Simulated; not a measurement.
NiS: experiment and calculation

**Experimental background.**

“Electronic structure of Millerite NiS”, 2002, arxiv:cond-mat/0207262 quotes, for a bulk crystal of NiS: lattice constant a 9.589 Å; lattice constant c 3.165 Å.

How close the calculation comes is told below.

These are results of DFT PBEsol, scalar-relativistic, plane waves, PAW, not measurements.

Cutoff 420 eV; k points 12×12×12 on the computed 6-atom cell (Γ-centred); Gaussian smearing, width 0.10 eV; no spin polarisation.

Relaxed structure, symmetry kept:

```cif
data_structure
_symmetry_space_group_name_H-M 'P 1'
_symmetry_Int_Tables_number 1
_cell_length_a 5.5293
_cell_length_b 5.5293
_cell_length_c 5.5293
_cell_angle_alpha 116.604
_cell_angle_beta 116.604
_cell_angle_gamma 116.604
_cell_volume 79.06
loop_
_atom_site_label
_atom_site_type_symbol
_atom_site_fract_x
_atom_site_fract_y
_atom_site_fract_z
_atom_site_occupancy
Ni1 Ni 0.00343 0.26797 0.00343 1
Ni2 Ni 0.00343 0.00343 0.26797 1
Ni3 Ni 0.26797 0.00343 0.00343 1
S1 S 0.72517 0.38804 0.72517 1
S2 S 0.72517 0.72517 0.38804 1
S3 S 0.38804 0.72517 0.72517 1
```

| Property | Result |
| --- | --- |
| Space group | R3m (No. 160) |
| Volume per atom | 13.18 Å³ |
| Formation energy from the elements' standard states (uncorrected) | -0.471 eV/atom |
| Kohn–Sham band gap | none (metal) |
| Density of states at the Fermi level | 2.68 states/eV per cell |
| Löwdin character within 0.5 eV of the Fermi level | Ni 3d 54 %, S 3p 39 % |
| Bulk modulus | 145 GPa |
| Its pressure derivative | 5.1 |
| Bader charges (e) | Ni (3 in the cell) 0.47, S (3 in the cell) -0.47 |

A ferromagnetic start lost its moments in a first run, so spin was left out; other magnetic orders weren't tried.

A measured lattice constant a of NiS is 9.589 Å (quoted in the paper above); the calculated 9.409 Å misses it by -1.9 %. A measured lattice constant c of NiS is 3.165 Å (quoted in the paper above); the calculated 3.094 Å misses it by -2.3 %. The calculation is for 0 K without zero-point motion.

Cost: 9 runs of about 21 core-minutes in all, on Intel Xeon 6975P-C (Granite Rapids) (shared hosts).